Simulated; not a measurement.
# H6OF4, one structure, two calculations

Cell: a Materials Project structure (computed, not necessarily an observed phase), atoms as given.

Space group P-1 (No. 2); a = 5.3864, b = 6.1136, c = 6.7937 Å, α = 101.98°, β = 113.15°, γ = 107.73°.

```
site  Wyckoff  site symmetry       x       y       z
  H1       2i              1  0.5665  0.7708  0.0027
  H3       2i              1  0.4008  0.5266  0.7609
  H5       2i              1  0.7255  0.7606  0.8384
  H7       2i              1  0.6075  0.1804  0.7493
  H9       2i              1  0.8798  0.3078  0.6050
 H11       2i              1  0.9129  0.8098  0.6146
   O       2i              1  0.5994  0.6615  0.8938
 F15       2i              1  0.5334  0.0991  0.8384
 F17       2i              1  0.6979  0.3088  0.6200
 F19       2i              1  0.1146  0.3195  0.5871
 F21       2i              1  0.0722  0.0980  0.2379
```

One atom of each set is listed.

First run. Method: Kohn–Sham DFT, PBE, plane waves and PAW, scalar-relativistic, 420 eV cutoff, Γ-centred 5×4×4 k-points, Fermi–Dirac smearing 0.02 eV.

```tsv
site	V_zz (10²¹ V/m²)	η
H1	2.84	0.13
H3	2.27	0.18
H5	2.55	0.17
H7	2.62	0.03
H9	1.74	0.01
H11	2.18	0.04
O	-13.78	0.07
F15	18.36	0.22
F17	15.30	0.41
F19	-8.87	0.37
F21	16.75	0.31
```

Second run. The same atoms and settings, except that the functional is r2SCAN and the cutoff is 500 eV.

Task: Given the first result, estimate the second.

Result: 

```csv
site,V_zz,η,change of V_zz
H1,2.74,0.14,-0.10
H3,2.16,0.19,-0.11
H5,2.44,0.18,-0.11
H7,2.48,0.03,-0.14
H9,1.58,0.01,-0.16
H11,2.03,0.04,-0.15
O,-14.01,0.07,-0.23
F15,18.75,0.20,+0.39
F17,15.56,0.40,+0.26
F19,-8.76,0.39,+0.11
F21,17.09,0.29,+0.34
```

The largest change of V_zz is on F15, from 18.36 to 18.75. In per cent, |V_zz| changes by -9 to -4 on H, +2 on O, -1 to +2 on F (all sites that start above 0.5).

For the first run: At this cell the principal stresses reach 5 GPa in size with PBE, which can matter for small gradients. The largest force is 0.4 eV/Å, so the atoms aren't at the calculated equilibrium and relaxing them would move these values.

Time and hardware: of two timed runs behind this (inputs of 22 atoms), the shorter took 27 s of wall time and the longer 50 s, on one thread of Intel Xeon Platinum 8488C (Sapphire Rapids). Launch command: `dft run input.yaml --threads 1 --pin off --max-ram 2560MiB --backend cpu --events-out ev --progress --plain --runs-dir out`. The hosts were shared, so the times are rough. The program was a development build.
